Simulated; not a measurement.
**A vibration from a frozen displacement in AlGaN2**

Method: DFT PBE, scalar-relativistic, plane waves, PAW. Cutoff 420 eV, Γ-centred 12×12×6 k-points, Gaussian smearing of 0.05 eV. No spin polarisation. Energies are free energies at this smearing, counted from the undisturbed cell; pressure is positive in compression.

Reference structure (relaxed at this level; it needn't be the usual structure):

```
Al Ga N
1.0
     3.17222    0.00000    0.00000
    -1.58611    2.74722    0.00000
     0.00000    0.00000    5.14278
Al Ga N
1 1 2
Cartesian
  3.1722 0.0000 5.1392
  1.5861 0.9157 2.5574
  1.5861 0.9157 0.5743
  3.1722 0.0000 3.2305
```

Atom 2 (Ga) is moved by x along the Cartesian unit vector (0.577, 0.577, 0.577); the cell and all other atoms stay fixed. The cell's volume is 44.82 Å³; the moved atoms weigh 69.723 u together and the others 54.996 u.

```csv
x (Å),ΔE (meV/cell),total force on the moved atoms along the move (eV/Å),pressure (GPa)
-0.1000,73.21,1.4537,0.3868
-0.0750,41.32,1.0966,0.1898
-0.0500,18.42,0.7349,0.0596
-0.0250,4.61,0.3690,-0.0024
0.0000,0.00,-0.0004,0.0047
0.0250,4.66,-0.3728,0.0820
0.0500,18.66,-0.7477,0.2302
0.0750,42.06,-1.1246,0.4498
0.0875,57.30,-1.3137,0.5865
0.1000,74.90,-1.5031,0.7412
```

Task: What frequency belongs to this motion?

Result: The force constant is k = −dF/dx = 14.836 eV/Å², from the parabola through x = -0.0250, 0 and 0.0250. In every cell the moved atoms swing against the rest, so the mass is μ = m₁m₂/(m₁ + m₂) = 30.745 u, and ν̃ = 521.5 cm⁻¹ × √(|k|/μ) = 362 cm⁻¹. The pattern needn't be a normal mode: ν̃² is then a weighted mean of the squared nonzero frequencies at the zone centre of this cell, taken without macroscopic field, so it lies between the lowest and the highest of them.

Task: How far does the harmonic law reach?

Result: At x = -0.100 Å, kx²/2 = 74.18 meV against the computed 73.21 meV (-1.3 %): the well is still close to harmonic there.

Cost: 10 runs of about 2.3 core-minutes in all, on Intel Xeon 6975P-C (Granite Rapids) (shared hosts).